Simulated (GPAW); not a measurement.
Wanted: an ASE script for a GPAW 26.7.0 run.

| Quantity | Value |
| --- | --- |
| Task | relaxation of cell and atoms |
| Functional | PBEsol |
| Dispersion | D4 |
| Potentials or basis | PAW data sets generated in the run's folder for this functional |
| Cutoff | 600 eV |
| Basis | pw |
| k mesh | 8 × 8 × 8 |
| Occupations | fermi-dirac, width 0.05 eV |
| Spin | no spin polarisation |
| Maxiter | 150 |
| Optimizer | BFGS |
| Fmax | 0.02 eV/Å |
| Max steps | 60 |
| Convergence | density=1e-05 forces=0.0001 |

Crystal: CuI (Marshite).

```
CELL_PARAMETERS angstrom
0.00000 3.03150 3.03150
3.03150 0.00000 3.03150
3.03150 3.03150 0.00000
ATOMIC_POSITIONS crystal
I 0.00000 0.00000 0.00000
Cu 0.75000 0.75000 0.75000
```

One way to write it, as run:

run.py

```python
from ase import Atoms
from ase.calculators.mixing import SumCalculator
from ase.filters import FrechetCellFilter
from ase.io import write
from ase.optimize import BFGS
from dftd4.ase import DFTD4
from gpaw import GPAW, PW, setup_paths

setup_paths.insert(0, '.')

atoms = Atoms(['I', 'Cu'],
              cell=[[0.0, 3.0315, 3.0315],
                    [3.0315, 0.0, 3.0315],
                    [3.0315, 3.0315, 0.0]],
              scaled_positions=[[0.0, 0.0, 0.0],
                                [0.75, 0.75, 0.75]],
              pbc=True)

calc = GPAW(mode=PW(600),
            xc='PBEsol',
            kpts={'size': (8, 8, 8), 'gamma': True},
            occupations={'name': 'fermi-dirac', 'width': 0.05},
            nbands=19,
            convergence={'density': 1e-05, 'forces': 0.0001},
            maxiter=150,
            txt='gpaw.txt')
atoms.calc = SumCalculator([calc, DFTD4(method='pbesol')])
opt = BFGS(FrechetCellFilter(atoms), trajectory='relax.traj', logfile='-')
done = opt.run(fmax=0.02, steps=60)
calc.write('gs.gpw')
write('result.traj', atoms)
print('Converged:', done)
print('Cell:', atoms.cell.cellpar().round(4))
print('Volume:', round(atoms.get_volume(), 4))
print(atoms.get_scaled_positions().round(5))
```

Potentials or basis: PAW data sets generated in the run's folder for this functional, pw.

The run is started by

```bash
$ gpaw-setup -f PBEsol Cu I
$ OMP_NUM_THREADS=1 python run.py
```

It gave:

```yaml
Relaxed_volume: 26.01 Å³/atom
Relaxed_cell: a = 4.190 Å, b = 4.190 Å, c = 4.190 Å, α = 60.00°, β = 60.00°, γ = 60.00°
Space_group_after_relaxing_to_0.05_Å: F-43m (No. 216)
Energy_gained_by_relaxing: 18.5 meV/atom
Ionic_steps: 4
Pressure_after_relaxing: 0.0 GPa
Band_gap_on_the_k_mesh: 1.21 eV, direct
Dispersion_energy_per_atom: -0.228 eV
```

Caveat: with this Cu data set, volumes or pressures lay over 1.5 % or 2 GPa off other programs in two to four cells of ten; the real-space grid changes only in steps as the cell moves; spin-orbit coupling is left out, which moves the levels of the heavy elements.

Wall time 120 s on 1 thread of AMD EPYC 7R43 64-Core Processor (Zen 3), with other jobs on the host, peak memory 0.25 GiB.
